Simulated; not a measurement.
**One atom moved over a plane in AlGaN₂**

Theory: DFT LDA, scalar-relativistic, plane waves, PAW. Settings: plane waves to 420 eV, k-mesh 8×8×6 (Γ-centred), Gaussian smearing 0.05 eV. No spin polarisation. Energies are free energies at this smearing, counted from the undisturbed cell; pressure is positive in compression.

Reference structure (as given, not relaxed at this level; it stands at -5.0 GPa, and it needn't be the usual structure):

```yaml
crystal:
  lattice:
    - [3.14088, 0.00000, 0.00000]
    - [0.00000, 3.14088, 0.00000]
    - [0.00000, 0.00000, 4.42384]
  atoms:
    - { symbol: Al, position: [0.50000, 0.50000, 0.50000] }
    - { symbol: Ga, position: [0.00000, 0.00000, 0.00000] }
    - { symbol: N, position: [0.50000, 0.00000, 0.73826] }
    - { symbol: N, position: [0.00000, 0.50000, 0.26174] }
```

Atom 3 (N) is moved by p along (0.707, 0.707, 0.000) and q along (0.000, 0.000, 1.000) (Å), all else fixed. Points are written (p, q).

Energy above the undisturbed cell in eV/cell (a dash: not computed):

```csv
p \ q,-0.200,-0.100,0.000,0.100,0.200
-0.200,0.76,0.43,0.30,0.38,0.67
-0.100,0.49,0.19,0.08,0.15,0.42
0.000,0.40,0.11,0.00,0.07,0.33
0.100,0.49,0.19,0.08,0.15,0.42
0.200,0.76,0.43,0.30,0.38,0.67
```

Pressure in GPa:

```csv
p \ q,-0.200,-0.100,0.000,0.100,0.200
-0.200,0.4,-1.8,-2.6,-1.9,0.3
-0.100,-1.6,-3.6,-4.4,-3.7,-1.7
0.000,-2.3,-4.3,-5.0,-4.4,-2.4
0.100,-1.6,-3.6,-4.4,-3.7,-1.7
0.200,0.4,-1.8,-2.6,-1.9,0.3
```

Gap on the k-mesh in eV:

```
 p \ q  -0.200  -0.100  0.000  0.100  0.200
-0.200    2.34    2.54   2.67   2.66   2.52
-0.100    2.40    2.63   2.80   2.75   2.61
 0.000    2.42    2.66   2.86   2.77   2.64
 0.100    2.40    2.63   2.80   2.75   2.61
 0.200    2.34    2.54   2.67   2.66   2.52
```

Cost: 15 of the runs behind this (LDA single point; inputs of 4 atoms) took 9.5 to 29 s of wall time each (median 23 s), on one thread of Intel Xeon at 2.5 GHz (Skylake/Cascade Lake). Launch command: `dft run input.yaml --threads 1 --pin off --max-ram 2560MiB --backend cpu --events-out ev --progress --plain --runs-dir out`. The hosts were shared with other jobs. The program was a development build.
